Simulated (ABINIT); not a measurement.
Crystal: SnS2 (Berndtite-2T).

```
Sn S
1.0
     3.63900    0.00000    0.00000
    -1.81950    3.15147    0.00000
     0.00000    0.00000    5.86800
Sn S
1 2
Direct
  0.00000 0.00000 0.00000
  0.66667 0.33333 0.75000
  0.33333 0.66667 0.25000
```

Base run:

* Program: ABINIT 10.8.3 (patched build)
* Functional: RPBE
* Potentials or basis: JTH PAW PBE v2.0
* Cutoff: 707 eV
* k mesh: 8 × 8 × 5
* Occupations: fermi-dirac, width 0.05 eV
* Spin: no spin polarisation

Its results: band gap on the k mesh 1.55 eV, indirect (least direct gap 2.02 eV); pressure 6.1 GPa; largest force 0.274 eV/Å.

Problem. After a change of settings the same cell gave: band gap on the k mesh 1.53 eV, indirect (least direct gap 2.00 eV); pressure 5.6 GPa; largest force 0.262 eV/Å. Which change was it?
A. functional from RPBE to revPBE
B. functional from RPBE to WC
C. functional from RPBE to BLYP
D. functional from RPBE to PBEsol

Solution. A.

Caveats: the PAW data sets were made with another functional, which shifts forces and pressure a little; spin-orbit coupling is left out, which moves the levels of the heavy elements; an odd mesh through Γ misses points on the zone boundary, where band edges often lie; this functional lacks dispersion, which binds the layers, so the pressure and a relaxed spacing across them are unreliable.

Runs at the PBE level aren't shown here.

Cost: 8 timed runs behind this (inputs of 3 atoms) took 49 to 62 s of wall time each (median 56 s), on one thread of Arm Neoverse V2. Of these: BLYP single point, 54 s; RPBE single point, 55 s; WC single point, 56 s; revPBE single point, 56 s; PBEsol single point, 62 s. Launch command: `abinit run.abi > log 2>&1`. The times give a sense of scale, and aren't a controlled comparison. The hosts were shared, so the times are rough.
